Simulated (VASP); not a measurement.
Set up this calculation in VASP 6.6.1, as the native input.

| Quantity | Value |
| --- | --- |
| Task | band structure |
| Functional | PBE |
| Potentials or basis | VASP PAW PBE potentials, release 64 (Si, O) |
| Cutoff | 520 eV |
| k mesh | 6 × 6 × 6 |
| Occupations | gaussian, width 0.02 eV |
| Spin | no spin polarisation |
| Ladder | gaps |
| Further INCAR settings | ALGO = Fast; EDIFF = 1e-07; NBANDS = 34 |

The structure of SiO2 lies in POSCAR:

```
SiO2
1.0
    4.9165578074      0.0000000000      0.0000000000
   -2.4582789037      4.2578639604      0.0000000000
    0.0000000000      0.0000000000      5.4316252501
Si O
3 6
Direct
    0.4687982300      0.0000000000      0.6666666667
    0.5312017700      0.5312017700      0.0000000000
    0.0000000000      0.4687982300      0.3333333333
    0.7314397900      0.1445383600      0.4521804000
    0.8554616400      0.5869014300      0.1188470667
    0.4130985700      0.2685602100      0.7855137333
    0.2685602100      0.4130985700      0.2144862667
    0.5869014300      0.8554616400      0.8811529333
    0.1445383600      0.7314397900      0.5478196000
```

The cell comes from a database or a generator and needn't be the stable form of this composition.

One way to write it, as run:

INCAR

```
SYSTEM = SiO2
ALGO = Fast
EDIFF = 1E-7
ENCUT = 520
GGA = PE
ISIF = 2
ISMEAR = 0
KPAR = 2
LASPH = .True.
LCHARG = .False.
LREAL = .False.
LWAVE = .False.
NBANDS = 34
NELM = 100
PREC = Accurate
SIGMA = 0.02
```

KPOINTS

```
k-points
0
Gamma
  6 6 6
  0 0 0
```

KPOINTS_OPT

```
path GMKGALHA,LM,KH
20
line-mode
reciprocal
 0.0000000000  0.0000000000  0.0000000000  G
 0.5000000000  0.0000000000  0.0000000000  M

 0.5000000000  0.0000000000  0.0000000000  M
 0.3333333333  0.3333333333  0.0000000000  K

 0.3333333333  0.3333333333  0.0000000000  K
 0.0000000000  0.0000000000  0.0000000000  G

 0.0000000000  0.0000000000  0.0000000000  G
 0.0000000000  0.0000000000  0.5000000000  A

 0.0000000000  0.0000000000  0.5000000000  A
 0.5000000000  0.0000000000  0.5000000000  L

 0.5000000000  0.0000000000  0.5000000000  L
 0.3333333333  0.3333333333  0.5000000000  H

 0.3333333333  0.3333333333  0.5000000000  H
 0.0000000000  0.0000000000  0.5000000000  A

 0.5000000000  0.0000000000  0.5000000000  L
 0.5000000000  0.0000000000  0.0000000000  M

 0.3333333333  0.3333333333  0.0000000000  K
 0.3333333333  0.3333333333  0.5000000000  H
```

Potentials or basis: VASP PAW PBE potentials, release 64 (Si, O).

Launch:

```sh
$ cat potpaw_PBE.64/Si/POTCAR potpaw_PBE.64/O/POTCAR > POTCAR
$ mpirun -np 2 vasp_std > vasp.out
```

Results of the run:

- Pressure: 5.7 GPa
- Largest force: 0.280 eV/Å
- Band gap on the k mesh: 5.95 eV, indirect (least direct gap 6.25 eV)
- Band gap along the path: 5.95 eV, indirect (least direct gap 6.23 eV)

It took 2.2 min on 2 MPI ranks on Intel(R) Xeon(R) 6975P-C (Granite Rapids) (shared host), peak memory 0.33 GiB a rank.
